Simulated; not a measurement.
An input and the part of its output that reports the observables at the nuclei.

The cell is a measured structure from the Crystallography Open Database (COD).

```yaml
crystal:
  lattice:
    - [9.016, 0.0, 0.0]
    - [-4.508, 7.8080850405, 0.0]
    - [0.0, 0.0, 3.9403]
  atoms:
    - { symbol: Rb, position: [0.0, 0.382538, 0.0] }
    - { symbol: Rb, position: [0.382538, 0.0, 0.0] }
    - { symbol: Rb, position: [0.617462, 0.617462, 0.0] }
    - { symbol: Mg, position: [0.0, 0.71876, 0.5] }
    - { symbol: Mg, position: [0.71876, 0.0, 0.5] }
    - { symbol: Mg, position: [0.28124, 0.28124, 0.5] }
    - { symbol: C, position: [0.3333333333, 0.6666666667, 0.5] }
    - { symbol: C, position: [0.6666666667, 0.3333333333, 0.5] }
    - { symbol: C, position: [0.0, 0.0, 0.5] }
    - { symbol: O, position: [0.20125, 0.68329, 0.5] }
    - { symbol: O, position: [0.48204, 0.79875, 0.5] }
    - { symbol: O, position: [0.31671, 0.51796, 0.5] }
    - { symbol: O, position: [0.68329, 0.20125, 0.5] }
    - { symbol: O, position: [0.79875, 0.48204, 0.5] }
    - { symbol: O, position: [0.51796, 0.31671, 0.5] }
    - { symbol: O, position: [0.0, 0.14244, 0.5] }
    - { symbol: O, position: [0.14244, 0.0, 0.5] }
    - { symbol: O, position: [0.85756, 0.85756, 0.5] }
    - { symbol: F, position: [0.2788, 0.2788, 0.0] }
    - { symbol: F, position: [0.0, 0.7212, 0.0] }
    - { symbol: F, position: [0.7212, 0.0, 0.0] }
kpoints:
  mp_grid: { grid: [3, 3, 6] }
scf:
  occupations: { method: fermi_dirac, width: 0.02 }
hamiltonian:
  xc: pbe
  pseudopotentials: { kind: paw }
output:
  forces: true
  stress: true
  populations: true
  efg:
    quadrupole_moments_barn: { Rb: 0.1335, Mg: 0.1994, O: -0.02558 }
    contact_densities: true
```

```sh
dft run input.yaml --threads 1 --pin off --max-ram 2560MiB --backend cpu --events-out ev --progress --plain --runs-dir out
```

Of the output, the block on the nuclei alone is shown; the set-up, the SCF iterations, energies, forces and stress are cut. One atom of each set with nearly equal values is shown.

```
--- PAW observables at the nuclei: V_zz in 10²¹ V/m², potentials from the cell's mean, atoms counted from 1 ---
  atom   1  Rb V_zz =    -2.709734   η = 0.0148   by run symmetry: allowed   C_q = -8.7471 MHz
            electrostatic potential = -5305.538643 V   contact ρ = 361968.971335 e/Å³
  atom   4  Mg V_zz =    -1.049332   η = 0.2813   by run symmetry: allowed   C_q = -5.0593 MHz
            electrostatic potential = -1101.152695 V   contact ρ = 7795.374242 e/Å³
  atom   7  C  V_zz =    +2.194452   η = 0.0000   by run symmetry: allowed
            electrostatic potential = -409.096097 V   contact ρ = 866.957486 e/Å³
  atom   9  C  V_zz =    +2.280471   η = 0.0000   by run symmetry: allowed
            electrostatic potential = -408.908889 V   contact ρ = 867.234924 e/Å³
  atom  10  O  V_zz =   +12.291602   η = 0.9073   by run symmetry: allowed   C_q = -7.6026 MHz
            electrostatic potential = -620.421051 V   contact ρ = 2155.059722 e/Å³
  atom  16  O  V_zz =   +11.121788   η = 0.5139   by run symmetry: allowed   C_q = -6.8791 MHz
            electrostatic potential = -619.979134 V   contact ρ = 2156.267583 e/Å³
  atom  19  F  V_zz =    +5.369095   η = 0.0838   by run symmetry: allowed
            electrostatic potential = -737.501813 V   contact ρ = 3125.905632 e/Å³
```

The run took 53 s of wall time (52 s of CPU time) and 0.75 GiB at its peak, on 1 thread of AMD EPYC 7R43 64-Core Processor (Zen 3) (x86_64; 50 cores open to the job, memory cap 2.5 GiB, no GPU), a shared host with a load of 0.5 a core.

At this cell the principal stresses reach 6 GPa in size with PBE, which can matter for small gradients. The largest force is 1.1 eV/Å, so the atoms aren't at the calculated equilibrium and relaxing them would move these values. Without spin–orbit coupling (the program notes it for Rb) the gradients can shift by some per cent, and by up to a factor of two, as the program warns.
